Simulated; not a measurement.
## LiPb: strain energy, fitted

LiPb, Pm-3m, a = 3.576 Å. The structure is a COD entry; whether it is the stable form wasn't checked. The program: PBE, PAW, 420 eV, Γ-centred 12×12×12 mesh on 2 atoms, Gaussian smearing 0.10 eV; no spin polarisation. Series: strain along c alone, the other axes held, atoms fixed by symmetry; x is the strain in per cent. y is the free energy over the unstrained cell, V0 = 22.867 Å³/atom.

| x (%) | y (meV/atom) |
| --- | --- |
| -4.5 | 6.06 |
| -3.0 | ? |
| -1.5 | 0.54 |
| 0.0 | 0.00 |
| 1.5 | 0.49 |
| 3.0 | 1.84 |
| 4.5 | 4.03 |

Task: Fit y = c2 x² + c3 x³ to the other rows, turn c2 into a modulus, and predict the missing energy.

Result: Least squares on the rows shown. y = 0.2479 x² − 0.01127 x³. In eV per unit strain² c2 is 2.479; this is C33 with relaxed ions (E = ½ C33 V0 ε²): 2 × 2.479 × 160.2 / (22.867) = 35 GPa. With a term in x⁴ added, the coefficient of x² becomes 0.2282, 8 % less, which shows how far this figure hangs on the form. At x = -3.0 the fit asked for gives 2.54 meV/atom. The run gave 2.49 meV/atom, so the fit is 0.05 meV/atom too high, within the rms miss on the fitted rows (0.05 meV/atom).

Spin–orbit coupling is left out, which can shift energies with elements as heavy as these.

Cost: 7 of the runs behind this (PBE single point; inputs of 2 atoms) took 2.9 to 7.2 s of wall time each (median 6.4 s), on one thread (processor not recorded). The program was a development build.
